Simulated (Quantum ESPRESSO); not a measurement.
ZnCdSeS under changes of volume

One of the cells (24.940 Å³/atom); the others are scaled copies at fixed shape and fractional positions:

```
CELL_PARAMETERS angstrom
4.10752 0.00000 0.00000
-2.05376 3.55722 0.00000
0.00000 0.00000 6.82765
ATOMIC_POSITIONS crystal
Cd 0.00000 0.00000 0.51697
Se 0.33333 0.66667 0.35357
Zn 0.33333 0.66667 0.98950
S 0.00000 0.00000 0.89196
```

The cell comes from a database or a generator and needn't be the stable form of this composition.

| Quantity | Value |
| --- | --- |
| Program | Quantum ESPRESSO 7.5 |
| Functional | LDA |
| Potentials or basis | GBRV 1.5 LDA |
| Cutoff | 762 eV |
| Density cutoff | 6095 eV |
| k mesh | 8 × 8 × 4 |
| Occupations | fermi-dirac, width 0.05 eV |
| Spin | no spin polarisation |

```csv
volume (Å³/atom),energy over the lowest point (meV/atom),pressure (GPa),gap on the mesh (eV)
23.444,0.00,-2.4,0.49
23.943,7.99,-3.6,0.43
24.442,?,?,?
24.940,34.13,-5.6,0.32
25.439,51.53,-6.4,0.27
25.938,71.38,-7.1,0.22
26.437,93.37,-7.8,0.17
```

Question: What does the run at 24.442 Å³/atom give?

Answer: Energy over the lowest point 19.48 meV/atom; pressure -4.6 GPa; gap on the mesh 0.38 eV.

Worked out: A Birch-Murnaghan fit of order 3 (a polynomial in V^(-2/3)) to the other rows has its minimum at 22.75 Å³/atom, just outside them, with B0 = V·E''(V) = 69 GPa and B' = 4.6 at fixed shape and positions, which overstates the stiffness. It gives 19.51 meV/atom at 24.442 Å³/atom, against the run's 19.48, and -dE/dV = -4.2 GPa, against -4.6. A straight line through the other rows of the gap, of slope -2.65 eV per unit of ln V (its deformation potential), gives 0.38 eV, against the run's 0.38.

Energies are extrapolated to zero smearing.

Spin-orbit coupling on Cd, Se is left out.

Time and hardware: 7 timed runs behind this (LDA single point; inputs of 4 atoms) took 88 to 95 s of wall time each (median 92 s), on 2 MPI ranks of Intel Xeon Platinum 8259CL (Skylake/Cascade Lake). Launch command: `OMP_NUM_THREADS=1 mpirun -n 2 pw.x -nk 2 -in pw.in > pw.out`. The hosts were shared with other jobs, which can slow a run.
